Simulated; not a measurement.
Crystal: NaNiO2.

```
CELL_PARAMETERS angstrom
2.66500 -1.43000 0.00000
2.66500 1.43000 0.00000
-1.95766 0.00000 5.23600
ATOMIC_POSITIONS crystal
Ni 0.00000 0.00000 0.00000
Na 0.50000 0.50000 0.50000
O 0.72200 0.72200 0.20500
O 0.27800 0.27800 0.79500
```

Program: an electronic-structure code. Alike in all runs: task band structure; potentials or basis built-in PAW; spin collinear, ferromagnetic start; cell as given; k mesh 6 × 6 × 3; smearing fermi-dirac 0.05 eV; the mesh is coarse, so values aren't converged.

Question: Order these runs on this cell by their pressure, lowest first.
A. level r2SCAN50; cutoff (eV) 500
B. level B3LYP; cutoff (eV) 420
C. level HSE06; cutoff (eV) 420
D. level HF; cutoff (eV) 420

Answer: A (-11.5 GPa), D (-9.3 GPa), C (-7.4 GPa), B (-3.2 GPa).

Caveats: all runs use coarse meshes; the magnetic or orbital state may not be the lowest; a cell with one magnetic atom can't hold antiferromagnetic order, which such compounds often take; the PAW data sets come from PBE, with cores solved anew for the run's functional, which leaves a small shift of forces and pressure; the thresholds are loose for stress.

Run times: 4 timed runs behind this (inputs of 4 atoms) took 2.5 to 6.5 min of wall time each, on 2 threads of AMD EPYC 9R45 (Zen 5) or Intel Xeon Platinum 8488C (Sapphire Rapids). Of these: B3LYP band structure, 2.5 min; r2SCAN50 band structure, 6.5 min. This isn't a like-for-like benchmark. The hosts were shared, and the program was a development build.
